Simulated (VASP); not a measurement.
Set up this calculation in VASP 6.6.1, as the native input.

```yaml
Task: band structure
Functional: LDA
Potentials_or_basis: VASP PAW LDA potentials, release 64 (Ni, O, H)
Cutoff: 520 eV
k_mesh: 10 × 10 × 6
Occupations: gaussian, width 0.02 eV
Spin: collinear spin, ferromagnetic start
Starting_moments: "[1.0, 0.0, 0.0, 0.0, 0.0] μB"
Ladder: free
Further_INCAR_settings: ALGO = Normal; EDIFF = 1e-06
```

The system is NiH2O2.

```xyz
5
Lattice="3.1268 0.0000 0.0000 -1.5634 2.7079 0.0000 0.0000 0.0000 4.6060" Properties=species:S:1:pos:R:3 pbc="T T T"
Ni    0.0000    0.0000    0.0000
O     1.5634    0.9026    3.6143
O     0.0000    1.8053    0.9917
H     1.5634    0.9026    2.5163
H     0.0000    1.8053    2.0897
```

One way to write it, as run:

POSCAR

```
NiH2O2
1.0
    3.1268000000      0.0000000000      0.0000000000
   -1.5634000000      2.7078882326      0.0000000000
    0.0000000000      0.0000000000      4.6060000000
Ni O H
1 2 2
Direct
    0.0000000000      0.0000000000      0.0000000000
    0.6666666667      0.3333333333      0.7847000000
    0.3333333333      0.6666666667      0.2153000000
    0.6666666667      0.3333333333      0.5463000000
    0.3333333333      0.6666666667      0.4537000000
```

INCAR.step1

```
PREC = Accurate
ENCUT = 520
EDIFF = 1E-6
ISMEAR = 0
SIGMA = 0.02
LREAL = F
LASPH = T
NELM = 150
ALGO = Normal
ISIF = 2
LWAVE = F
LCHARG = T
ISPIN = 2
MAGMOM = 1 0 0 0 0
LORBIT = 11
LMAXMIX = 4
GGA = CA
KPAR = 2
```

KPOINTS.step1

```
Automatic mesh
0
Gamma
  10 10 6
```

INCAR.step2

```
PREC = Accurate
ENCUT = 520
EDIFF = 1E-6
ISMEAR = 0
SIGMA = 0.05
LREAL = F
LASPH = T
NELM = 150
ALGO = Normal
ISIF = 2
LWAVE = F
LCHARG = F
ISPIN = 2
MAGMOM = 1 0 0 0 0
LORBIT = 11
LMAXMIX = 4
GGA = CA
ICHARG = 11
KPAR = 2
```

KPOINTS.step2

```
path GMKGALHA,LM,KH
20
line-mode
reciprocal
 0.0000000000  0.0000000000  0.0000000000  G
 0.5000000000  0.0000000000  0.0000000000  M

 0.5000000000  0.0000000000  0.0000000000  M
 0.3333333333  0.3333333333  0.0000000000  K

 0.3333333333  0.3333333333  0.0000000000  K
 0.0000000000  0.0000000000  0.0000000000  G

 0.0000000000  0.0000000000  0.0000000000  G
 0.0000000000  0.0000000000  0.5000000000  A

 0.0000000000  0.0000000000  0.5000000000  A
 0.5000000000  0.0000000000  0.5000000000  L

 0.5000000000  0.0000000000  0.5000000000  L
 0.3333333333  0.3333333333  0.5000000000  H

 0.3333333333  0.3333333333  0.5000000000  H
 0.0000000000  0.0000000000  0.5000000000  A

 0.5000000000  0.0000000000  0.5000000000  L
 0.5000000000  0.0000000000  0.0000000000  M

 0.3333333333  0.3333333333  0.0000000000  K
 0.3333333333  0.3333333333  0.5000000000  H
```

Potentials or basis: VASP PAW LDA potentials, release 64 (Ni, O, H).

Command:

```sh
$ cat potpaw_LDA.64/Ni/POTCAR potpaw_LDA.64/O/POTCAR potpaw_LDA.64/H/POTCAR > POTCAR
$ cp INCAR.step1 INCAR
$ cp KPOINTS.step1 KPOINTS
$ mpirun -np 2 vasp_std > vasp.out
$ cp INCAR.step2 INCAR
$ cp KPOINTS.step2 KPOINTS
$ mpirun -np 2 vasp_std > vasp.out
```

It gave:

The band gap on the k mesh is 0.34 eV, indirect (least direct gap 0.73 eV). The band gap along the path is 0.51 eV, indirect (least direct gap 0.81 eV) and the net moment is 2.00 μB per cell.

Caveat: the log is that of the step along the path at fixed density, whose energy, stress, charges and moments have no meaning; a cell with one magnetic atom can't hold antiferromagnetic order, which such compounds often take.

Wall time 74 s on 2 MPI ranks on Intel(R) Xeon(R) Platinum 8259CL CPU @ 2.50GHz (Skylake/Cascade Lake), on a shared host, peak memory 0.28 GiB a rank.
